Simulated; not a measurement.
# NbIr (P4/mmm): the size of the finite step

```xyz
2
Lattice="2.8402 0.0000 0.0000 0.0000 2.8402 0.0000 0.0000 0.0000 3.8587" Properties=species:S:1:pos:R:3 pbc="T T T"
Nb    1.4201    1.4201    1.9293
Ir    0.0000    0.0000    0.0000
```

Computed, not measured; unless marked otherwise by PBEsol, PAW on the program's default frozen-core files (fitted under PBE), scalar-relativistic. k mesh 16×16×12, strains of ±0.005, Fermi-Dirac smearing of 0.100 eV, cutoff 420 eV. The cell was relaxed by PAW under this functional.

(1) Elastic constants come from stresses at strains of ±0.005 (and twice that, four-point stencil): C11 = 465.4, C12 = 143.6, C13 = 213.3, C33 = 461.2, C44 = 148.9, C66 = 54.3 GPa. What does an amplitude of 0.04 give?

Results:

(1) C11 = 463.1, C12 = 143.5, C13 = 214.4, C33 = 460.5, C44 = 148.3, C66 = 54.3 GPa. Nothing moves by 1 %: the four-point stencil cancels the leading anharmonic error.

Limits of these numbers: frozen-core PAW files fitted under PBE, their cores solved anew for the functional of the run; responses of metals move with mesh and smearing; no spin-orbit coupling on heavy atoms; the softest shear constant rests on one k mesh, and a soft shear can herald a distortion on cooling; elastic stability says nothing of phonons or of other phases.

Timing: of two timed runs behind this (PBEsol elastic-constant; inputs of 2 atoms), the shorter took 2.3 min of wall time and the longer 3 min, on one thread of Intel Xeon Platinum 8559C (Emerald Rapids). Launch command: `dft run input.yaml --threads 1 --pin off --max-ram 2560MiB --backend cpu --events-out ev --progress --plain --runs-dir out`. The hosts were shared with other jobs. The program was a development build.
